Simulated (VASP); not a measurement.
# SiRu (Pm-3m) in VASP: notebook

Aim: see how the results for SiRu move with the level of theory and the settings. Levels: LDA, SCAN+D3(BJ). Tasks: single point, relaxation of the atoms.

All numbers are computed with VASP 6.6.1; they aren't measurements. Logs are shortened: lines on timing, memory, paths and dates and some standing lists are left out, and cuts for length are marked.

## 1. Starting point

The structure is cubic, space group Pm-3m (No. 221). Conventional cell: a = 2.916 Å, b = 2.916 Å, c = 2.916 Å, α = 90.00°, β = 90.00°, γ = 90.00°. Around Ru (site symmetry m-3m) lie 8 Si at 2.53 Å. Si (site symmetry m-3m) is surrounded by 8 Ru at 2.53 Å.

The cell comes from a database or a generator and needn't be the stable form of this composition.

## 2. Single point, LDA

Input file INCAR:

```
SYSTEM = SiRu
PREC = Accurate
ENCUT = 500
EDIFF = 1E-7
ISMEAR = 0
SIGMA = 0.02
LREAL = .False.
LASPH = .True.
NELM = 60
ALGO = Fast
ISIF = 2
LWAVE = .False.
LCHARG = .False.
GGA = CA
```

Input file KPOINTS:

```
regular mesh
0
Gamma
  9 9 9
  0 0 0
```

Input file POSCAR:

```
SiRu
1.0
    2.9161240700      0.0000000000      0.0000000000
    0.0000000000      2.9161240700      0.0000000000
    0.0000000000      0.0000000000      2.9161240700
Ru Si
1 1
Direct
    0.0000000000      0.0000000000      0.0000000000
    0.5000000000      0.5000000000      0.5000000000
```

Potentials or basis: VASP PAW LDA potentials, release 64 (Ru, Si).

Started as:

```
cat potpaw_LDA.64/Ru/POTCAR potpaw_LDA.64/Si/POTCAR > POTCAR
mpirun -np 1 vasp_std > vasp.out
```

OUTCAR:

```text
SYSTEM = SiRu
   PREC = Accurate
   ENCUT = 500
   EDIFF = 1E-7
   ISMEAR = 0
   LREAL = .False.
   LASPH = .True.
   NELM = 60
   ISIF = 2
   GGA = CA

 ion  position               nearest neighbor table
   1  0.000  0.000  0.000-   2 2.53   2 2.53   2 2.53   2 2.53   2 2.53   2 2.53   2 2.53   2 2.53

   2  0.500  0.500  0.500-   1 2.53   1 2.53   1 2.53   1 2.53   1 2.53   1 2.53   1 2.53   1 2.53

  LATTYP: Found a simple cubic cell.
 ALAT       =     2.9161240700

  Lattice vectors:

 A1 = (   2.9161240700,   0.0000000000,   0.0000000000)
 A2 = (   0.0000000000,   2.9161240700,   0.0000000000)
 A3 = (   0.0000000000,   0.0000000000,   2.9161240700)

Analysis of symmetry for initial positions (statically):
=====================================================================
 Subroutine PRICEL returns:
 Original cell was already a primitive cell.

 Routine SETGRP: Setting up the symmetry group for a
 simple cubic supercell.

 Subroutine GETGRP returns: Found 48 space group operations
 (whereof 48 operations were pure point group operations)
 out of a pool of 48 trial point group operations.

The static configuration has the point symmetry O_h .

Analysis of symmetry for dynamics (positions and initial velocities):
=====================================================================
 Subroutine PRICEL returns:
 Original cell was already a primitive cell.

 Routine SETGRP: Setting up the symmetry group for a
 simple cubic supercell.

 Subroutine GETGRP returns: Found 48 space group operations
 (whereof 48 operations were pure point group operations)
 out of a pool of 48 trial point group operations.

The dynamic configuration has the point symmetry O_h .

 Subroutine INISYM returns: Found 48 space group operations
 (whereof 48 operations are pure point group operations),
 and found     1 'primitive' translations

----------------------------------------------------------------------------------------

                                     Primitive cell

  volume of cell :      24.7981

  direct lattice vectors                    reciprocal lattice vectors
     2.916124070  0.000000000  0.000000000     0.342920938  0.000000000  0.000000000
     0.000000000  2.916124070  0.000000000     0.000000000  0.342920938  0.000000000
     0.000000000  0.000000000  2.916124070     0.000000000  0.000000000  0.342920938

  length of vectors
     2.916124070  2.916124070  2.916124070     0.342920938  0.342920938  0.342920938

  position of ions in fractional coordinates (direct lattice)
     0.000000000  0.000000000  0.000000000
     0.500000000  0.500000000  0.500000000

[... 97 lines left out ...]
   NELECT =      12.0000    total number of electrons
   NUPDOWN=      -1.0000    fix difference up-down
   EMIN   =  10.00;   EMAX   =-10.00  energy-range for DOS
   EFERMI =   0.00;   METHOD = LEGACY
   ISMEAR =     0;   SIGMA  =   0.02  broadening in eV -4-tet -1-fermi 0-gaus
   EFERMI_NEDOS =   21; number of points for ismear=-14 and -15
   IALGO  =     68    algorithm
   IMIX   =      4    mixing-type and parameters
     AMIX     =   0.40;   BMIX     =  1.00
     AMIX_MAG =   1.60;   BMIX_MAG =  1.00
  volume/ion in A,a.u.               =      12.40        83.67
  Fermi-wavevector in a.u.,A,eV,Ry     =   1.285275  2.428817 22.475882  1.651931
  Thomas-Fermi vector in A             =   2.417419
   LORBIT       =      0    0 simple, 1 ext, 2 COOP (PROOUT), +10 PAW based schemes
   GGA     = CA    functional components
   LHFCALC =     F    Hartree Fock is set to
   AEXX    =    0.0000 exact exchange contribution
   IVDW    =     0    specifies the selected vdW correction
   LEPSILON=     F    determine dielectric tensor
   LRPA    =     F    only Hartree local field effects (RPA)
 non-spin polarized calculation
 RMM-DIIS sequential band-by-band and
 Gauss-broadening in eV      SIGMA  =   0.02
  energy-cutoff  :      500.00
  volume of cell :       24.80
 maximum number of plane-waves:       647
 NGX is ok and might be reduce to    24
   NGX = 11   NGY = 11   NGZ = 11

 number of electron      11.9999999 magnetization

 Free energy of the ion-electron system (eV)
  ---------------------------------------------------
  ext. energy  EPLUGINS =         0.00000000
  ---------------------------------------------------
  free energy    TOTEN  =       -18.04704939 eV

  energy without entropy =      -18.04671082  energy(sigma->0) =      -18.04688010

 E-fermi :  13.2852     XC(G=0): -13.2173

 val. band max:       13.2790705295   @ k =   0.4444   0.4444   0.3333
 cond. band min:      13.4674524098   @ k =   0.4444   0.4444   0.4444
 fundamental gap:      0.1883818804
 Fermi energy:        13.2851619333

 k-point     1 :       0.0000    0.0000    0.0000
  band No.  band energies     occupation
      1       0.0858      2.00000
      2       8.0897      2.00000
      3       8.0897      2.00000
      4      12.3663      2.00000
      5      12.3663      2.00000
      6      12.3663      2.00000
      7      15.8683      0.00000
      8      15.8683      0.00000
      9      15.8683      0.00000
     10      22.7476      0.00000
[... 430 lines left out ...]
 k-point    35 :       0.4444    0.4444    0.4444
  band No.  band energies     occupation
      1       5.8150      2.00000
      2       6.2862      2.00000
      3       6.2862      2.00000
      4      10.6337      2.00000
      5      13.4675      0.00000
      6      13.4675      0.00000
      7      14.9085      0.00000
      8      16.4628      0.00000
      9      16.4628      0.00000
     10      20.0056      0.00000

------------------------ aborting loop because EDIFF is reached ----------------------------------------

  FORCE on cell =-STRESS in cart. coord.  units (eV):
  Direction    XX          YY          ZZ          XY          YZ          ZX
  --------------------------------------------------------------------------------------
  -------------------------------------------------------------------------------------
  Total       -0.7822765     -0.7822765     -0.7822765      0.0000000      0.0000000     -0.0000000
  in kB      -50.5420530    -50.5420530    -50.5420530      0.0000000      0.0000000     -0.0000000
  external PRESSURE =     -50.5420530 kB  Pullay stress =       0.0000000 kB

 VOLUME and BASIS-vectors are now :
 -----------------------------------------------------------------------------
  energy-cutoff  :      500.00
  volume of cell :       24.80
      direct lattice vectors                 reciprocal lattice vectors
     2.916124070  0.000000000  0.000000000     0.342920938  0.000000000  0.000000000
     0.000000000  2.916124070  0.000000000     0.000000000  0.342920938  0.000000000
     0.000000000  0.000000000  2.916124070     0.000000000  0.000000000  0.342920938

 POSITION                                       TOTAL-FORCE (eV/Angst)
 -----------------------------------------------------------------------------------
      0.00000      0.00000      0.00000         0.000000      0.000000      0.000000
      1.45806      1.45806      1.45806         0.000000      0.000000      0.000000
 -----------------------------------------------------------------------------------
    total drift:                               -0.000000      0.000000      0.000000

  FREE ENERGIE OF THE ION-ELECTRON SYSTEM (eV)
  ---------------------------------------------------
  free  energy   TOTEN  =       -18.0470493882 eV

  energy  without entropy=      -18.0467108152  energy(sigma->0) =      -18.04688010
```

OSZICAR:

```text
N       E                     dE             d eps       ncg     rms          rms(c)
DAV:   1     0.333964573868E+02    0.33396E+02   -0.55226E+03   740   0.103E+03
DAV:   2    -0.174660492740E+02   -0.50863E+02   -0.47993E+02   744   0.182E+02
DAV:   3    -0.187501845739E+02   -0.12841E+01   -0.12775E+01   856   0.298E+01
DAV:   4    -0.187603589882E+02   -0.10174E-01   -0.10123E-01   770   0.288E+00
DAV:   5    -0.187604853822E+02   -0.12639E-03   -0.12638E-03   810   0.314E-01    0.167E+01
RMM:   6    -0.181750306924E+02    0.58545E+00   -0.20230E+00   700   0.122E+01    0.477E+00
RMM:   7    -0.180819926169E+02    0.93038E-01   -0.20662E-01   700   0.417E+00    0.393E+00
RMM:   8    -0.180466136120E+02    0.35379E-01   -0.67526E-02   742   0.219E+00    0.266E-01
RMM:   9    -0.180469925222E+02   -0.37891E-03   -0.82072E-03   799   0.734E-01    0.234E-01
RMM:  10    -0.180470514448E+02   -0.58923E-04   -0.19412E-03   822   0.343E-01    0.102E-01
RMM:  11    -0.180470416096E+02    0.98351E-05   -0.40599E-04   770   0.210E-01    0.235E-02
RMM:  12    -0.180470473455E+02   -0.57358E-05   -0.10485E-04   840   0.924E-02    0.310E-02
RMM:  13    -0.180470499844E+02   -0.26389E-05   -0.21905E-05   858   0.386E-02    0.718E-02
RMM:  14    -0.180470493282E+02    0.65612E-06   -0.28276E-06   787   0.166E-02    0.184E-02
RMM:  15    -0.180470493882E+02   -0.59996E-07   -0.70247E-07   608   0.659E-03
   1 F= -.18047049E+02 E0= -.18046880E+02  d E =-.338573E-03
```

stdout:

```text
POSCAR found type information on POSCAR RuSi
 POSCAR found :  2 types and       2 ions
 scaLAPACK will be used
 LDA part: xc-table for (Slater(with rela. corr.)+CA(PZ))
 , standard interpolation
 POSCAR, INCAR and KPOINTS ok, starting setup
 FFT: planning ... GRIDC
 FFT: planning ... GRID_SOFT
 FFT: planning ... GRID
 WAVECAR not read
 entering main loop
```

It took 5.7 s on 1 thread of Intel Xeon Platinum 8488C (Sapphire Rapids), shared host; peak memory 0.13 GiB.

Results:

| Property | Result |
| --- | --- |
| Free energy | -18.0470 eV |
| Pressure | -5.1 GPa |
| Band gap on the k mesh | none (metal or under the smearing width) |

## 3. Single point, LDA

Input file run.py:

```python
from ase.calculators.vasp import Vasp
from ase.dft.bandgap import bandgap
from ase.io import read

atoms = read('POSCAR')
calc = Vasp(
    directory='calc',
    xc='lda',
    pp='LDA',
    setups='minimal',
    prec='Accurate',
    encut=500,
    ediff=1e-06,
    ismear=0,
    sigma=0.02,
    lreal=False,
    lasph=True,
    nelm=60,
    algo='Normal',
    isif=2,
    lwave=False,
    lcharg=True,
    lelf=True,
    lvhar=True,
    kpts=[9, 9, 9],
    gamma=True,
    nbands=13,
)
atoms.calc = calc

print('energy (eV):', atoms.get_potential_energy())
print('free energy (eV):', atoms.get_potential_energy(force_consistent=True))
print('forces (eV/A):')
print(atoms.get_forces())
print('stress (eV/A^3, Voigt):', atoms.get_stress())
print('Fermi level (eV):', calc.get_fermi_level())
gap, top, bottom = bandgap(calc)
print('band gap (eV):', gap, 'from (spin, k, band)', top, 'to', bottom)
```

POSCAR is that of step 2.

Potentials or basis: VASP PAW LDA potentials, release 64 (Ru, Si).

Started as:

```
python run.py
```

Wall time 9.9 s (1 thread of Intel Xeon Platinum 8488C (Sapphire Rapids), shared host); peak memory 0.13 GiB.

It converged, with:

```yaml
Free_energy: -18.0470 eV
Pressure: -5.0 GPa
Band_gap_on_the_k_mesh: none (metal or under the smearing width)
```

Levels at points of the mesh, in eV from the Fermi level:
| k point | band 2 | band 3 | band 4 | band 5 | band 6 | band 7 | band 8 | band 9 | band 10 | band 11 |
| --- | --- | --- | --- | --- | --- | --- | --- | --- | --- | --- |
| (0.00, 0.00, 0.00) | -5.20 | -5.20 | -0.92 | -0.92 | -0.92 | 2.58 | 2.58 | 2.58 | 9.46 | 9.46 |

## 4. Relaxation of the atoms, SCAN+D3(BJ) (volume scaled by 1.25)

Input file run.py:

```python
from ase.calculators.vasp import Vasp
from ase.io import read
from ase.optimize import LBFGS

atoms = read('SiRu.cif', primitive_cell=True, subtrans_included=False)
calc = Vasp(
    directory='calc',
    xc='scan',
    pp='PBE',
    setups='recommended',
    pp_version='54',
    prec='Accurate',
    encut=520,
    ediff=1e-07,
    ismear=-5,
    sigma=0.05,
    lreal=False,
    lasph=False,
    nelm=100,
    algo='Normal',
    isif=2,
    lwave=True,
    lcharg=False,
    lmixtau=True,
    ivdw=12,
    kspacing=0.3,
)
atoms.calc = calc
opt = LBFGS(atoms, trajectory='relax.traj')
converged = opt.run(fmax=0.01, steps=40)
print('converged:', converged)

print('energy (eV):', atoms.get_potential_energy())
print('free energy (eV):', atoms.get_potential_energy(force_consistent=True))
print('forces (eV/A):')
print(atoms.get_forces())
print('stress (eV/A^3, Voigt):', atoms.get_stress())
print('Fermi level (eV):', calc.get_fermi_level())
print('cell (A, degrees):', atoms.cell.cellpar())
print('volume (A^3):', atoms.get_volume())
print('scaled positions:')
print(atoms.get_scaled_positions())
```

Input file SiRu.cif:

```cif
data_SiRu
_cell_length_a 3.14129943
_cell_length_b 3.14129943
_cell_length_c 3.14129943
_cell_angle_alpha 90.00000000
_cell_angle_beta 90.00000000
_cell_angle_gamma 90.00000000
_space_group_name_H-M_alt 'Pm-3m'
_space_group_name_Hall '-P 4 2 3'
_space_group_IT_number 221
loop_
_space_group_symop_operation_xyz
'x,y,z'
'-x,-y,-z'
'-y,x,z'
'y,-x,-z'
'-x,-y,z'
'x,y,-z'
'y,-x,z'
'-y,x,-z'
'x,-y,-z'
'-x,y,z'
'-y,-x,-z'
'y,x,z'
'-x,y,-z'
'x,-y,z'
'y,x,-z'
'-y,-x,z'
'z,x,y'
'-z,-x,-y'
'z,-y,x'
'-z,y,-x'
'z,-x,-y'
'-z,x,y'
'z,y,-x'
'-z,-y,x'
'-z,x,-y'
'z,-x,y'
'-z,-y,-x'
'z,y,x'
'-z,-x,y'
'z,x,-y'
'-z,y,x'
'z,-y,-x'
'y,z,x'
'-y,-z,-x'
'x,z,-y'
'-x,-z,y'
'-y,z,-x'
'y,-z,x'
'-x,z,y'
'x,-z,-y'
'-y,-z,x'
'y,z,-x'
'-x,-z,-y'
'x,z,y'
'y,-z,-x'
'-y,z,x'
'x,-z,y'
'-x,z,-y'
loop_
_atom_site_label
_atom_site_type_symbol
_atom_site_symmetry_multiplicity
_atom_site_Wyckoff_symbol
_atom_site_fract_x
_atom_site_fract_y
_atom_site_fract_z
_atom_site_occupancy
Ru1 Ru 1 a 0.0000000000 0.0000000000 0.0000000000 1
Si1 Si 1 b 0.5000000000 0.5000000000 0.5000000000 1
```

Potentials or basis: VASP PAW PBE potentials, release 54 (Ru_pv, Si).

Started as:

```
python run.py
```

Log:

```text
Step     Time          Energy          fmax
LBFGS:    0      -45.519036        0.000000
converged: True
energy (eV): -45.51903597
free energy (eV): -45.51903597
forces (eV/A):
[[0. 0. 0.]
 [0. 0. 0.]]
stress (eV/A^3, Voigt): [ 0.25653458  0.25653458  0.25653458 -0.          0.          0.        ]
Fermi level (eV): 9.81210317
cell (A, degrees): [ 3.14129943  3.14129943  3.14129943 90.         90.         90.        ]
volume (A^3): 30.99759548812073
scaled positions:
[[0.  0.  0. ]
 [0.5 0.5 0.5]]
```

OUTCAR:

```text
ENCUT = 520.000000
   EDIFF = 1.00e-07
   METAGGA = SCAN
   PREC = Accurate
   ISIF = 2
   ISMEAR = -5
   NELM = 100
   IVDW = 12
   LASPH = .FALSE.
   LREAL = .FALSE.
     LASPH = .TRUE.)
 IVDW          = 12

 ion  position               nearest neighbor table
   1  0.000  0.000  0.000-   2 2.72   2 2.72   2 2.72   2 2.72   2 2.72   2 2.72   2 2.72   2 2.72

   2  0.500  0.500  0.500-   1 2.72   1 2.72   1 2.72   1 2.72   1 2.72   1 2.72   1 2.72   1 2.72

[... 520 lines left out ...]
  in kB    -411.01371  -411.01371  -411.01371    -0.00000    -0.00000    -0.00000
  external pressure =     -411.01 kB  Pullay stress =        0.00 kB

 VOLUME and BASIS-vectors are now :
 -----------------------------------------------------------------------------
  energy-cutoff  :      520.00
  volume of cell :       31.00
      direct lattice vectors                 reciprocal lattice vectors
     3.141299430  0.000000000  0.000000000     0.318339599  0.000000000  0.000000000
     0.000000000  3.141299430  0.000000000     0.000000000  0.318339599  0.000000000
     0.000000000  0.000000000  3.141299430     0.000000000  0.000000000  0.318339599

 POSITION                                       TOTAL-FORCE (eV/Angst)
 -----------------------------------------------------------------------------------
      0.00000      0.00000      0.00000         0.000000      0.000000      0.000000
      1.57065      1.57065      1.57065         0.000000      0.000000      0.000000
 -----------------------------------------------------------------------------------
    total drift:                                0.000000      0.000000      0.000000

  FREE ENERGIE OF THE ION-ELECTRON SYSTEM (eV)
  ---------------------------------------------------
  free  energy   TOTEN  =       -45.5190359729 eV

  energy  without entropy=      -45.5190359729  energy(sigma->0) =      -45.51903597
```

INCAR:

```text
ENCUT = 520.000000
KSPACING = 0.300000
SIGMA = 0.050000
EDIFF = 1.00e-07
ALGO = Normal
METAGGA = SCAN
PREC = Accurate
ISIF = 2
ISMEAR = -5
NELM = 100
IVDW = 12
LASPH = .FALSE.
LCHARG = .FALSE.
LWAVE = .TRUE.
LMIXTAU = .TRUE.
LREAL = .FALSE.
```

Wall time 24 s (1 thread of Intel Xeon Platinum 8488C (Sapphire Rapids), shared host); peak memory 0.14 GiB.

Results:

```
Free energy                : -45.5190 eV
Pressure after relaxing    : -41.1 GPa
Band gap on the k mesh     : none (metal or under the smearing width)
Dispersion energy per atom : -0.142 eV
```

Final structure:
```
Ru Si
1.0
     3.14130    0.00000    0.00000
     0.00000    3.14130    0.00000
     0.00000    0.00000    3.14130
Ru Si
1 1
Direct
  0.00000 0.00000 0.00000
  0.50000 0.50000 0.50000
```

Levels at points of the mesh, in eV from the Fermi level:
```csv
k point,band 7,band 8,band 9,band 10,band 11,band 12
"(0.00, 0.00, 0.00)",-0.71,-0.71,-0.71,2.46,2.46,2.46
```

Caveat: the relaxation stopped at its first step, so nothing moved; the PAW data sets were made with another functional, which shifts forces and pressure a little; pairwise dispersion overbinds metals, which lowers pressure and volume; tetrahedron occupations give inexact forces and stress in metals.

## 5. For comparison

An earlier run on the cell as given: functional PBE; potentials or basis VASP PAW PBE potentials, release 64 (Ru_pv, Si); cutoff 520 eV; k mesh 9 × 9 × 9; occupations fermi-dirac, width 0.05 eV; no spin polarisation.

- Pressure: 5.7 GPa
- Band gap on the k mesh: none (metal or under the smearing width)

## 6. Overview

```csv
task,level,potentials or basis,cell,k mesh,cutoff (eV),smearing,k-point spacing,optimiser,other keys,gap on the mesh (eV),pressure (GPa)
single point,LDA,"VASP PAW LDA potentials, release 64 (Ru, Si)",as given,9 × 9 × 9,500,gaussian 0.02 eV,-,-,-,none,-5.0
relaxation of the atoms,SCAN+D3(BJ),"VASP PAW PBE potentials, release 54 (Ru_pv, Si)",atoms relaxed from: volume scaled by 1.25,-,520,tetrahedron,0.3,LBFGS,KSPACING = 0.3; LASPH = no,none,-41.1
single point,PBE,"VASP PAW PBE potentials, release 64 (Ru_pv, Si)",as given,9 × 9 × 9,520,fermi-dirac 0.05 eV,-,-,-,none,5.7
```

Alike in all rows: no spin polarisation.

Caveats: the relaxation stopped at its first step, so nothing moved (some runs); the PAW data sets were made with another functional, which shifts forces and pressure a little (some runs); pairwise dispersion overbinds metals, which lowers pressure and volume (some runs); tetrahedron occupations give inexact forces and stress in metals (some runs).

Total energies depend on the potentials used, so only differences within one code and one set of settings carry meaning.
